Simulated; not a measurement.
This ZrCl structure is the end of a relaxation. The cell was found from a structure generator's guess, not taken from experiment.

These are results of DFT PBE, scalar-relativistic, plane waves, PAW, not measurements. Cutoff 420 eV, Γ-centred mesh, Gaussian smearing, no spin polarisation.

```
Zr Cl
1.0
     3.23040    0.00000    0.00000
    -1.61520    2.79761    0.00000
     0.00000    0.00000    4.16625
Zr Cl
1 1
Direct
  0.66667 0.33333 0.50000
  0.00000 0.00000 0.00000
```

The zero of energy is the elements' standard structures at the same level (Cl₂ as a molecule); no fitted shifts are applied.

Problem. What space group does it have?

Solution. P-6m2 (No. 187). Conventional cell: a = 3.230 Å, c = 4.166 Å. Around Zr lie 6 Cl at 2.80 Å and 6 Zr at 3.23 Å; Cl has 6 Zr at 2.80 Å and 6 Cl at 3.23 Å.

Problem. How far does it lie from the elements in energy?

Solution. −0.69 eV/atom.

Problem. Is it a metal?

Solution. Yes, bands cross the Fermi level on the 18×18×16 mesh.

Problem. From what recipe could a structure generator have reached it?

Solution. One such recipe: species swapped into a database cell of WC (P-6m2, No. 187). Other recipes can lead to the same cell.

The last run used an 18×18×16 mesh (in the run's order of axes) for its 2-atom cell and Gaussian smearing of 0.10 eV. An odd number of electrons in the primitive cell allows no gap without spin; a larger cell or a magnetic state could open one. A structure relaxed within its symmetry needn't be a true minimum. Another cell of ZrCl relaxed alike, in R-3m (a cell as deposited in COD), lies 0.64 eV/atom lower, so this cell isn't the stable form at this level.

Wall time of the runs, where recorded: PBE single point (2 runs, 2 atoms), 0.8 to 3.4 s each; PBE cell relaxation (2 runs, 2 to 4 atoms), 91 s to 5.6 min each. They ran on one thread of Intel Xeon 6975P-C (Granite Rapids). Launch command: `dft run input.yaml --threads 1 --pin off --max-ram 2560MiB --backend cpu --events-out ev --progress --plain --runs-dir out`. This isn't a like-for-like benchmark. The hosts were shared with other jobs. The program was a development build.
